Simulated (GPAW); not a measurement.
Input of a GPAW 26.7.0 run:

File run.py:

```python
from ase.dft.bandgap import bandgap
from ase.io import read, write
from ase.units import GPa
from gpaw import GPAW, PW

atoms = read('MnPd.xyz')
atoms.set_initial_magnetic_moments([0.0, 4.0])

calc = GPAW(mode=PW(600),
            xc='PBE',
            kpts={'size': (9, 9, 9), 'gamma': True},
            occupations={'name': 'methfessel-paxton', 'order': 0, 'width': 0.1},
            nbands=29,
            convergence={'density': 1e-05, 'energy': 1e-05},
            maxiter=150,
            txt='gpaw.txt')
atoms.calc = calc
energy = atoms.get_potential_energy()
forces = atoms.get_forces()
stress = atoms.get_stress()
calc.write('gs.gpw')
write('result.traj', atoms)
print(f'Energy: {energy:.6f} eV')
print('Forces (eV/A):')
print(forces.round(4))
print('Stress (GPa):', (stress / GPa).round(3))
print('Moments:', calc.get_magnetic_moments().round(3))
print('Fermi level:', round(calc.get_fermi_level(), 4), 'eV')
print(f'Gap: {bandgap(calc)[0]:.4f} eV, direct: {bandgap(calc, direct=True)[0]:.4f} eV')
```

File MnPd.xyz:

```xyz
2
Lattice="3.1101250800 0.0000000000 0.0000000000 0.0000000000 3.1101250800 0.0000000000 0.0000000000 0.0000000000 3.1101250800" Properties=species:S:1:pos:R:3 pbc="T T T"
Pd     1.5550625400      1.5550625400      1.5550625400
Mn     0.0000000000      0.0000000000      0.0000000000
```

Potentials or basis: GPAW PAW data sets (gpaw-data 1.2.1), pw.

Command:

```sh
$ OMP_NUM_THREADS=1 python run.py
```

Question: Estimate the band gap on the k mesh.

Answer: None (metal or under the smearing width).

Question: Estimate the site moments.

Answer: Pd +0.33; Mn +3.79 μB.

Question: Predict the net moment.

Answer: 4.33 μB per cell.

Question: What does it give for the pressure?

Answer: 1.2 GPa.

Timing: the PBE single point behind this (2 atoms in its input) needed 45 s of wall time on one thread of Arm Neoverse V2. The host was shared with other jobs.
